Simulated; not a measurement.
# BaZn: biaxial strain in the a-b plane

An exercise on one series of results from a longer session: the logs are not shown, and one member is left open.

Method: DFT PBEsol, scalar-relativistic, plane waves, PAW.

**Starting point**

It takes space group Pm-3m (No. 221, cubic). The conventional cell has a = 4.079 Å, b = 4.079 Å, c = 4.079 Å, α = 90.00°, β = 90.00°, γ = 90.00°. Ba (site symmetry m-3m) is surrounded by 8 Zn at 3.53 Å. Zn (site symmetry m-3m) has 8 Ba at 3.53 Å as nearest neighbours.

Coordinates:

```cif
data_structure
_symmetry_space_group_name_H-M 'P 1'
_symmetry_Int_Tables_number 1
_cell_length_a 4.0785
_cell_length_b 4.0785
_cell_length_c 4.0785
_cell_angle_alpha 90.000
_cell_angle_beta 90.000
_cell_angle_gamma 90.000
_cell_volume 67.84
loop_
_atom_site_label
_atom_site_type_symbol
_atom_site_fract_x
_atom_site_fract_y
_atom_site_fract_z
_atom_site_occupancy
Ba1 Ba 0.00000 0.00000 0.00000 1
Zn1 Zn 0.50000 0.50000 0.50000 1
```

The structure comes from the Materials Project (structure only).

Set-up of the first run:

(A quick probe on a coarse mesh, which set the mesh and smearing, is not shown.)

Input file input.yaml:

```yaml
crystal:
  lattice:
    - [4.07851334, 0.0, 0.0]
    - [0.0, 4.07851334, 0.0]
    - [0.0, 0.0, 4.07851334]
  atoms:
    - { symbol: Ba, position: [0.0, 0.0, 0.0] }
    - { symbol: Zn, position: [0.5, 0.5, 0.5] }
basis:
  ecutwfc: 420
kpoints:
  mp_grid: { grid: [10, 10, 10] }
hamiltonian:
  xc: pbesol
scf:
  occupations: { method: gaussian, width: 0.1 }
output:
  forces: true
  stress: true
  eigenvalues: true
relax:
  adjacent_minimum: "off"
  f_tol: 0.005
  max_steps: 80
  cell: { stress_tol: 0.05 }
```

Steps of the session up to this table: The relaxation; Zero strain; At -1.0 %; Strain +1.0 %; The cell strained by -2.0 %; The cell strained by +2.0 %; Strain -3.0 %; Strain +3.0 %.

One of the session's tables, all rows but one given; the rest of the session is left out.

It belongs to the step «Energy and stress against strain (a metal throughout)». Lengths are those of the vectors of the cell that was run; stresses in GPa:

```
strain (%)  ΔE (meV/atom)  a (Å)  b (Å)  c (Å)
      -3.0            9.3  3.871  3.871  4.073
      -2.0            4.1  3.911  3.911  4.039
      -1.0              ?      ?      ?      ?
      +0.0            0.0  3.991  3.991  3.991
      +1.0            1.1  4.031  4.031  3.967
      +2.0            4.1  4.071  4.071  3.943
      +3.0            9.1  4.110  4.110  3.922
```

**Question.** Estimate the row for strain (%) = -1.0.

Worked estimate for «ΔE (meV/atom)». A straight line through the neighbours (-2.0, 4.1) and (0.0, 0.0) gives 4.1 + (0.0 − 4.1) × (-1.0 + 2.0) / (0.0 + 2.0) = 2.0; a parabola fitted to 4 rows on both sides gives 1.0.

As computed: ΔE (meV/atom): 1.0; a (Å): 3.951; b (Å): 3.951; c (Å): 4.015. In «ΔE (meV/atom)» the line misses by +1.0 and the parabola by 0.0.

ΔE is over the unstrained cell. Stress in GPa, positive in compression, on the Cartesian axes of the input. 

Wall time of the runs with 2 atoms in the input: PBEsol single point (2 runs), 1.1 to 3.4 s each; PBEsol cell relaxation (7 runs), 8.7 to 18 s each. They ran on one thread (processor not recorded). Each time covers all that its run computed. The program was a development build.
